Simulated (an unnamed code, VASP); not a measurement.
# Al2Cu, level by level in two programs

```
Cu Al
1.0
    -2.01671    2.01671    2.83196
     2.01671   -2.01671    2.83196
     2.01671    2.01671   -2.83196
Cu Al
1 2
Cartesian
  0.0000 0.0000 2.8320
  2.0167 0.0000 1.4160
  0.0000 2.0167 1.4160
```

The cell comes from a database or a generator and needn't be the stable form of this composition.

Single points on this cell with VASP 6.6.1 and the unnamed code. Each row is one pair of runs. Alike in all rows: spin: off; k mesh: 9 × 9 × 9; smearing: fermi-dirac, width 0.05 eV.

| level | VASP's potentials, cutoff | unnamed code's potentials, cutoff | gap on the k mesh at the Fermi level (eV), VASP | gap on the k mesh at the Fermi level (eV), the unnamed code | pressure (GPa), VASP | pressure (GPa), the unnamed code | largest component of the traceless stress (GPa), VASP | largest component of the traceless stress (GPa), the unnamed code |
| --- | --- | --- | --- | --- | --- | --- | --- | --- |
| PBE | VASP PAW PBE potentials, release 64 (Cu, Al), 520 eV | unnamed-code PAW, 420 eV | none | none | 5.4 | 5.2 | 0.09 | 0.10 |
| LDA | VASP PAW LDA potentials, release 64 (Cu, Al), 520 eV | unnamed-code PAW, 420 eV | none | none | -0.7 | -1.1 | 0.11 | 0.12 |
| r2SCAN | VASP PAW PBE potentials, release 64 (Cu, Al), 520 eV | unnamed-code PAW, 500 eV | none | none | 2.4 | 2.6 | 0.11 | 0.12 |

Pressure (GPa): the two programs differ by at most 0.38; largest component of the traceless stress (GPa): the two programs differ by at most 0.015.

A gap of «none» marks a metal or a gap that the smearing closes.

Caveats: the PAW data sets were made with another functional, which shifts forces and pressure a little (VASP); the PAW data sets come from PBE, with cores solved anew for the run's functional, which leaves a small shift of forces and pressure (unnamed code).

Wall times: PBE single point in the unnamed code, 2 s on 2 threads; LDA single point in the unnamed code, 3.4 s on 2 threads; r2SCAN single point in the unnamed code, 5.2 s on 2 threads. They ran on various Arm Neoverse and Intel Xeon processors. The hosts were shared with other jobs. The unnamed code was a development build.
